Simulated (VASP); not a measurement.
**LuH2: single point with PBE**

Crystal: LuH2.

```
CELL_PARAMETERS angstrom
0.00000 2.51650 2.51650
2.51650 0.00000 2.51650
2.51650 2.51650 0.00000
ATOMIC_POSITIONS crystal
Lu 0.99041 0.99416 0.01584
H 0.75380 0.73408 0.77011
H 0.23361 0.26464 0.24850
```

The cell isn't the ideal one: atoms moved at random, drawn with an rms of 0.05 Å.

```yaml
Program: VASP 6.6.1
Task: single point
Functional: PBE
Potentials_or_basis: VASP PAW PBE potentials, release 64 (Lu, H)
Cutoff: 520 eV
k_mesh: 9 × 9 × 9
Occupations: fermi-dirac, width 0.05 eV
Spin: no spin polarisation
```

```yaml
Pressure: -0.3 GPa
Largest_force: 0.336 eV/Å
Band_gap_on_the_k_mesh: none (metal or under the smearing width)
```

Forces in eV/Å, atoms in the order of the input:
```
Lu   0.006 -0.058  0.139
H    0.066 -0.238  0.004
H   -0.071  0.296 -0.144
```

Stress tensor (GPa, compression positive):
```
-0.25 -0.47  1.75
-0.47 -0.33 -0.44
 1.75 -0.44 -0.27
```

Levels at points of the mesh, in eV from the Fermi level:
| k point | band 11 | band 12 | band 13 | band 14 | band 15 | band 16 |
| --- | --- | --- | --- | --- | --- | --- |
| (0.00, 0.00, 0.00) | -4.87 | -4.87 | -0.61 | 1.40 | 1.43 | 1.46 |

It took 2.5 min on 1 thread of Intel(R) Xeon(R) Platinum 8559C (Emerald Rapids), with other jobs on the host, peak memory 0.36 GiB.

Spin-orbit coupling is left out, which matters for the levels of Lu.
